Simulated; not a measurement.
ZrSeS (P3m1) from a database structure, relaxed with r2SCAN+rVV10. It is trigonal, P3m1 (No. 156); a = 3.731 Å, c = 6.027 Å in the conventional setting, 24.22 Å³ an atom. Around Zr lie 3 S at 2.56 Å and 3 Se at 2.69 Å; around Se lie 3 Zr at 2.69 Å; around S lie 3 Zr at 2.56 Å.

The axes x, y and z are those of this cell:
```xyz
3
Lattice="3.7308 0.0000 0.0000 -1.8654 3.2309 0.0000 0.0000 0.0000 6.0270" Properties=species:S:1:pos:R:3 pbc="T T T"
Zr    1.8654    1.0770    0.0770
Se    0.0000    2.1540    4.4847
S     0.0000    0.0000    1.4653
```

Unstrained: With PBE the valence top lies at Γ and the conduction bottom at L, 0.613 eV higher; the smallest vertical gap, at Γ, is 1.256 eV. The r2SCAN gap is indirect, 0.925 eV (Γ to L), below the direct gap of 1.566 eV at Γ. With HSE06 the valence top lies at Γ and the conduction bottom at L, 1.314 eV higher; the smallest vertical gap, at Γ, is 2.045 eV. Meshes: PBE 12×12×4, r2SCAN 12×12×4, HSE06 6×6×4. Strains are changes of length per length. After each strain the atoms were relaxed again with r2SCAN+rVV10 within the symmetry that the strain leaves, so tilts or polar shifts that break it weren't tested; points keep the names that they have in the unstrained zone. The values are computed, spin-unpolarised, and not measurements.

(1) Apply uniaxial -3.72 % along y, other directions held. How far does the gap move, against the unstrained cell?

Answers

(1) PBE: the gap goes from 0.613 to 0.201 eV (-0.412 eV); with r2SCAN the top three valence levels at Γ, grouped 2+1 from the top over 52 meV, become 1+1+1 over 321 meV. r2SCAN: the gap goes from 0.925 to 0.493 eV (-0.432 eV).

The runs are scalar-relativistic, without spin-orbit coupling.

The meshes of the hybrids are coarse, so their gaps aren't converged to the digits shown.

The splittings at Γ are without spin-orbit coupling, which regroups them where it is of like size or larger.

Wall-clock times with 3 atoms in the input: PBE single point (2 runs), 1.4 to 14 s each; r2SCAN single point (2 runs), 2.8 to 28 s each; HSE06 single point, 40 s. They ran on 4 threads of AMD EPYC 9R45 (Zen 5) or Arm Neoverse N1. Launch command of the longest: `dft run input.yaml --threads 4 --pin off --max-ram 4608MiB --backend cpu --events-out ev --progress --plain --runs-dir out`. Each time covers all that its run computed. The hosts were shared with other jobs. The program was a development build.
